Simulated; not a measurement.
The cell is COD entry 1510226, as deposited and not checked against the literature; nothing was relaxed.

Below is the log of a run of the program.

```
hamiltonian.pseudopotentials.datasets: crystal makes datasets for this crystal and solves the spheres of its atoms anew in each pass: cutoff 340.0 eV, the density's 1360.0 eV; for an error of 0.50 meV an atom under PBE, 1.0 meV for the cell; an energy difference from a run of another recipe may be off by several times the error for the cell, under r2SCAN by more, where some 0.1 meV an atom stays at smaller errors; Lu in spheres of 1.376 Å, 25 of its electrons in bands; Au in spheres of 1.376 Å, 19 of its electrons in bands
band count auto-derived: 28 (N_el = 44.0; filled up to band 22; 27 by the electrons, moments and atoms)
Lu, Au: output.efg is read without spin–orbit coupling, which moves field gradients at and beside such atoms by some per cent and up to a factor of two; PAW files take it under magnetization.noncollinear and magnetization.spin_orbit
Engine: dft
Pseudopotentials: kind: all_electron
Pseudopotential: Lu, paw, valence charge 25, recommended cutoff 340 eV (normal), Koelling and Harmon's equation, gaussian nucleus
Pseudopotential: Au, paw, valence charge 19, recommended cutoff 340 eV (normal), Koelling and Harmon's equation, gaussian nucleus
Functional definition: PBE
  parameter kappa = 0.804
  parameter beta = 0.06672455060314922
  exchange = pbe_x(kappa = kappa, mu = beta*pi^2/3)
  correlation = pbe_c(beta = beta)
Crystal: 2 atoms, lattice volume = 42.710 Å³
Basis set: ecut = 340 eV, 619 PW (Γ), exchange–correlation on 48×48×48 points (8 copies of the dense FFT grid, shifted against one another)
Bands: 28, of which v1, the nominal top of the filled ones, is band 22 counted from 1 (21 counted from 0)
Symmetry: 48 space group operations
Space group: Pm-3m (ITA 221), of the structure as read, at distance tolerance 3.5e-5 Å
k-points: 56 of 1000
Non-local potential: Lu, projectors of the file, l = 0: 2, l = 1: 2, l = 2: 1, l = 3: 2
Non-local potential: Au, projectors of the file, l = 0: 3, l = 1: 2, l = 2: 2
PAW form: soft (Blöchl's): semilocal exchange-correlation on the pseudo side does not see the compensation charge
PAW one-centre angular grid: Lu, 590 points (default); XC on its mesh's 1827 points in the sphere
PAW one-centre angular grid: Au, 590 points (default); XC on its mesh's 1815 points in the sphere
Initial density: superposition of atomic densities (neutral atoms: chi_scale 0, normalization atom)
Initial wavefunctions: pseudopotential atomic-orbital guess
Functional: x = pbe(κ = 0.804, μ = 0.2195149727645171), c = pbe(β = 0.06672455060314922)
iter 1 solved again at ethr=9.10e-3 eV; its pass at ethr=1.00e-1 eV (dr2=4.00e0 eV) is discarded
SCF iter   1: F=—  HF=-913470.529736 eV  |F-HF|=—  |Δ(HF+E_count)|=         —  Δρ=9.04e-2  dr2=4.15e0  ethr=9.10e-3  ⟨swp⟩=2.0  Hψ=7339  notcnv=0
preconditioner: auto → Kerker (q_TF=auto, 2.742 Å⁻¹)  [metal: Δε(μ)=0.059 eV  Ē_g=12.466 eV  σ=0.080 eV  W_gap=0.18  n_scr=18 (ndim 8)  ℏωp=33.1 eV  f_vac=0.000  D(μ)=1.17/eV (n_scr^D=6)]
SCF iter   2: F=—  HF=-913469.880329 eV  |F-HF|=—  |Δ(HF+E_count)|=   6.49e-1  Δρ=3.88e-2  dr2=7.53e-1  ethr=9.10e-3  ⟨swp⟩=2.0  Hψ=3138  notcnv=0
iter 3 solved again at ethr=1.19e-4 eV; its pass at ethr=1.71e-3 eV (dr2=5.22e-2 eV) is discarded
SCF iter   3: F=—  HF=-913469.610664 eV  |F-HF|=—  |Δ(HF+E_count)|=   2.70e-1  Δρ=1.03e-2  dr2=5.31e-2  ethr=1.19e-4  ⟨swp⟩=2.0  Hψ=6497  notcnv=0
SCF iter   4: F=—  HF=-913469.660385 eV  |F-HF|=—  |Δ(HF+E_count)|=   4.97e-2  Δρ=8.96e-3  dr2=4.83e-2  ethr=1.19e-4  ⟨swp⟩=3.0  Hψ=3654  notcnv=0
SCF iter   5: F=—  HF=-913469.664574 eV  |F-HF|=—  |Δ(HF+E_count)|=   4.19e-3  Δρ=5.66e-3  dr2=1.87e-2  ethr=1.10e-4  ⟨swp⟩=2.8  Hψ=3016  notcnv=0
SCF iter   6: F=—  HF=-913469.660639 eV  |F-HF|=—  |Δ(HF+E_count)|=   3.94e-3  Δρ=1.66e-3  dr2=1.47e-3  ethr=4.25e-5  ⟨swp⟩=3.0  Hψ=3284  notcnv=0
SCF iter   7: F=—  HF=-913469.663404 eV  |F-HF|=—  |Δ(HF+E_count)|=   2.76e-3  Δρ=1.00e-3  dr2=4.21e-4  ethr=3.33e-6  ⟨swp⟩=3.0  Hψ=3093  notcnv=0
SCF iter   8: F=—  HF=-913469.663515 eV  |F-HF|=—  |Δ(HF+E_count)|=   1.11e-4  Δρ=4.29e-4  dr2=8.65e-5  ethr=9.57e-7  ⟨swp⟩=2.0  Hψ=3251  notcnv=0
SCF iter   9: F=—  HF=-913469.663431 eV  |F-HF|=—  |Δ(HF+E_count)|=   8.46e-5  Δρ=1.26e-4  dr2=6.36e-6  ethr=1.97e-7  ⟨swp⟩=3.0  Hψ=3806  notcnv=0
SCF iter  10: F=—  HF=-913469.663565 eV  |F-HF|=—  |Δ(HF+E_count)|=   1.34e-4  Δρ=2.04e-5  dr2=2.24e-7  ethr=1.44e-8  ⟨swp⟩=3.0  Hψ=3325  notcnv=0
SCF iter  11: F=-913469.663565 eV  HF=-913469.663565 eV  |F-HF|=2.60e-8  |Δ(HF+E_count)|=   6.82e-8  Δρ=7.85e-6  dr2=2.88e-8  ethr=5.08e-10  ⟨swp⟩=3.0  Hψ=3325  notcnv=0
SCF 1 converged in 11 iterations: F = -913469.663566 eV  dr2 = 2.88e-8
  Residual-converged pass: ⟨swp⟩=3.1  Hψ=3282  notcnv=0  max |occ|·‖R‖ = 5.2e-6 eV (tolerance 5.3e-6 eV)  dr2=2.89e-8  dr2_onsite=4.19e-8  max |Δocc| = 5.0e-9
  greatest PAW one-centre occupation: 0.999 electrons in one spin orbital (limit 2), on the Au atom at site 1 (counted from 0), in its partial waves of l = 0
NSCF: frozen V_eff on 57 k-points
SCF converged after 11 iterations
Free energy (F): -913469.663566 eV
Harris-Foulkes:  -913469.663566 eV  (|F-HF|=2.60e-8)
Internal energy: -913469.644741 eV  (E = F + TS)
E sigma→0 (E₀):  -913469.654153 eV
Entropy (-TS):   -0.018825 eV (-9.412 meV/atom)
Past the cutoff: the bands carry plane waves up to 1.75 times it, of which those up to 1.5 times it add -0.000679 eV an atom, each by itself; the spheres take 0.000262 eV an atom off the energy for waves past 1.75 times it
By the cutoff:   a pressure is off by up to 0.006 GPa (1.2 times the spheres' own share and the shells' term, over an atom's volume, and 0.004 GPa: a bound that held against runs at twice the plane waves)
Past the cutoffs: a stress includes 0.0040 GPa for waves and charges beyond them, in addition to the slope of what the spheres take
In the spheres:  the bands' charges fall short by 1.6e-6 e at most (sound up to 1e-3)
Fermi energy:    20.837123 eV
--- Per-component energies (eV) ---
  The terms above E_closure are by the made datasets' own strengths, without shells solved beside the bands.
--- Forces (eV/Å), atoms counted from 1 ---
  atom   1  Lu     0.00000000     0.00000000     0.00000000
  atom   2  Au    -0.00000000     0.00000000     0.00000000
  max |Σ_I F_I| component: 4.75e-29 eV/Å
--- Stress (GPa, compression-positive) ---
        3.554234       0.000000       0.000000
       -0.000000       3.554234       0.000000
        0.000000       0.000000       3.554234
  P = ⅓ Tr σ = 3.5542 GPa (35.542 kbar)
--- PAW observables at the nuclei: V_zz in 10²¹ V/m², potentials from the cell's mean, atoms counted from 1 ---
  atom   1  Lu V_zz =    +0.000000   η = 0.0000   by run symmetry: forbidden
            electrostatic potential = -13874.674407 V   contact ρ = 6961899.944398 e/Å³
  atom   2  Au V_zz =    +0.000000   η = 0.0000   by run symmetry: forbidden
            electrostatic potential = -16457.989918 V   contact ρ = 13071133.174553 e/Å³
--- Band table (eV; the first three rows and the last of 56) ---
  k-point 0: bands = ["-85.3996", "-36.7943", "-36.7943", "-36.7943", "-35.7223", "-6.3106", "-6.3106", "-6.3106", "12.4491", "14.9686", "14.9686", "15.5324", "15.5324", "15.5324", "15.5400", "15.5400", "15.5400", "15.5649", "16.3266", "16.3266", "16.3266", "22.1259", "22.1259", "26.1185", "26.1185"]
  k-point 1: bands = ["-85.3996", "-36.7956", "-36.7942", "-36.7942", "-35.7210", "-6.3358", "-6.3090", "-6.3090", "12.6239", "14.9851", "15.0538", "15.5242", "15.5242", "15.5367", "15.5391", "15.5391", "15.5471", "15.5579", "16.3192", "16.3192", "16.3623", "22.0307", "22.0823", "25.1106", "25.1106"]
  k-point 2: bands = ["-85.3996", "-36.7990", "-36.7940", "-36.7940", "-35.7178", "-6.4014", "-6.3050", "-6.3050", "13.1278", "15.0227", "15.2835", "15.4914", "15.4914", "15.5063", "15.5327", "15.5471", "15.5471", "15.6350", "16.3023", "16.3023", "16.4509", "21.6167", "21.7780", "24.0589", "24.0589"]
  k-point 55: bands = ["-85.3992", "-36.8025", "-36.8025", "-36.8025", "-35.6970", "-6.5062", "-6.5062", "-6.5062", "15.4773", "15.5279", "15.5279", "15.5279", "15.5683", "15.5683", "15.5683", "15.5810", "15.5810", "15.5810", "17.1131", "17.1131", "19.1606", "19.1606", "19.1606", "21.3288", "27.2504"]
```

The cell and starting positions:

```
CELL_PARAMETERS angstrom
3.49550 0.00000 0.00000
0.00000 3.49550 0.00000
0.00000 0.00000 3.49550
ATOMIC_POSITIONS crystal
Lu 0.50000 0.50000 0.50000
Au 0.00000 0.00000 0.00000
```

Parts of the input that the log doesn't repeat:

```yaml
  band_path:
    path:
      - [0.0, 0.0, 0.0]
      - [0.0, 0.5, 0.0]
      - [0.5, 0.5, 0.0]
      - [0.0, 0.0, 0.0]
      - [0.5, 0.5, 0.5]
      - [0.0, 0.5, 0.0]
      - [0.5, 0.5, 0.5]
      - [0.5, 0.5, 0.0]
    npoints: 8
output:
  forces: true
  stress: true
  eigenvalues: true
  efg: { contact_densities: true }
```

Task: Write the input that produced this log.

Result: 
```yaml
crystal:
  lattice:
    - [3.4955, 0.0, 0.0]
    - [0.0, 3.4955, 0.0]
    - [0.0, 0.0, 3.4955]
  atoms:
    - { symbol: Lu, position: [0.5, 0.5, 0.5] }
    - { symbol: Au, position: [0.0, 0.0, 0.0] }
kpoints:
  mp_grid: { grid: [10, 10, 10] }
  band_path:
    path:
      - [0.0, 0.0, 0.0]
      - [0.0, 0.5, 0.0]
      - [0.5, 0.5, 0.0]
      - [0.0, 0.0, 0.0]
      - [0.5, 0.5, 0.5]
      - [0.0, 0.5, 0.0]
      - [0.5, 0.5, 0.5]
      - [0.5, 0.5, 0.0]
    npoints: 8
scf:
  occupations: { method: fermi_dirac, width: 0.08 }
hamiltonian:
  xc: pbe
  pseudopotentials: { kind: all_electron, datasets: crystal }
output:
  forces: true
  stress: true
  eigenvalues: true
  efg: { contact_densities: true }
```
This is the input that was run; digits and keys that the log doesn't show could differ in an equivalent one.

Time and hardware: the run behind this (2 atoms in its input) needed 25 s (wall time) on one thread (processor not recorded). The program was a development build.
